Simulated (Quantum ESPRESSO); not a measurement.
Runs of Quantum ESPRESSO 7.5 on Mn3Si. It takes space group Fm-3m (No. 225, cubic). Conventional cell: a = 5.722 Å, b = 5.722 Å, c = 5.722 Å, α = 90.00°, β = 90.00°, γ = 90.00°. Mn (site symmetry -43m) has 4 Mn at 2.48 Å and 4 Si at 2.48 Å as nearest neighbours. Mn (site symmetry m-3m) is surrounded by 8 Mn at 2.48 Å. Si (site symmetry m-3m) is surrounded by 8 Mn at 2.48 Å. 

```csv
task,level,potentials or basis,U,cell,k mesh,cutoff (eV),smearing,form of the LDA correlation,k mesh for the Wannier functions,hubbard projectors,dos occupations,gap on the mesh (eV),pressure (GPa),moment (μB)
phonons,LDA,JTH 2.0 LDA,-,relaxed,6 × 6 × 6,490,cold 0.272 eV,PW92,-,-,-,none,-,(a)
Wannier functions,LDA,GBRV 1.5 LDA,-,as given,6 × 6 × 6,612,fermi-dirac 0.05 eV,PZ81,5 × 5 × 5,-,-,none,-23.6,(c)
projected density of states,PBEsol+U,GBRV 1.5 PBEsol,Mn d U = 4 eV,as given,7 × 7 × 7,612,fermi-dirac 0.05 eV,-,-,ortho-atomic,tetrahedra_opt,none,36.9,10.82
projected density of states,PBEsol+U,GBRV 1.5 PBEsol,Mn d U = 6 eV,as given,7 × 7 × 7,612,fermi-dirac 0.05 eV,-,-,ortho-atomic,tetrahedra_opt,none,49.8,11.50
projected density of states,PBEsol+U,GBRV 1.5 PBEsol,Mn d U = 1 eV,as given,7 × 7 × 7,612,fermi-dirac 0.05 eV,-,-,ortho-atomic,tetrahedra_opt,none,-0.6,(b)
projected density of states,PBEsol+U,GBRV 1.5 PBEsol,Mn d U = 5 eV,as given,7 × 7 × 7,612,fermi-dirac 0.05 eV,-,-,ortho-atomic,tetrahedra_opt,none,41.7,11.02
projected density of states,PBEsol,GBRV 1.5 PBEsol,-,as given,7 × 7 × 7,612,fermi-dirac 0.05 eV,-,-,ortho-atomic,tetrahedra_opt,none,-15.8,1.01
projected density of states,PBEsol+U,GBRV 1.5 PBEsol,Mn d U = 2 eV,as given,7 × 7 × 7,612,fermi-dirac 0.05 eV,-,-,ortho-atomic,tetrahedra_opt,none,14.5,8.97
```

Alike in all rows: spin collinear, ferromagnetic start.

Q: Fill in the values left out.

A: (a) 1.45; (b) 6.89; (c) 1.05.

Caveats: the U is typed as a test and isn't derived for this compound (some runs); the pressure on the cell as given is tens of GPa (some runs); the mesh is thin for the phonons of a metal (some runs); the cutoff lies well under what these potentials need, so the values aren't converged (some runs); the cutoff is low for these files, which shifts pressure and relaxed volume (some runs); so large a pressure means that the cell lies far from this level's equilibrium, or that cutoff or potentials fall short (some runs); the Wannier minimisation didn't converge (some runs).

A k mesh can miss the band edges.

A gap of «none» marks a metal or a gap under the smearing width.

Not every run made on this cell is shown here.

Time and hardware: 8 timed runs behind this took 1.9 to 30 min of wall time each (median 2.1 min), on 1 to 2 threads or MPI ranks of Arm Neoverse V1 or Arm Neoverse V2. For example: LDA phonon run, 30 min on one thread. The hosts were shared with other jobs, which can slow a run.
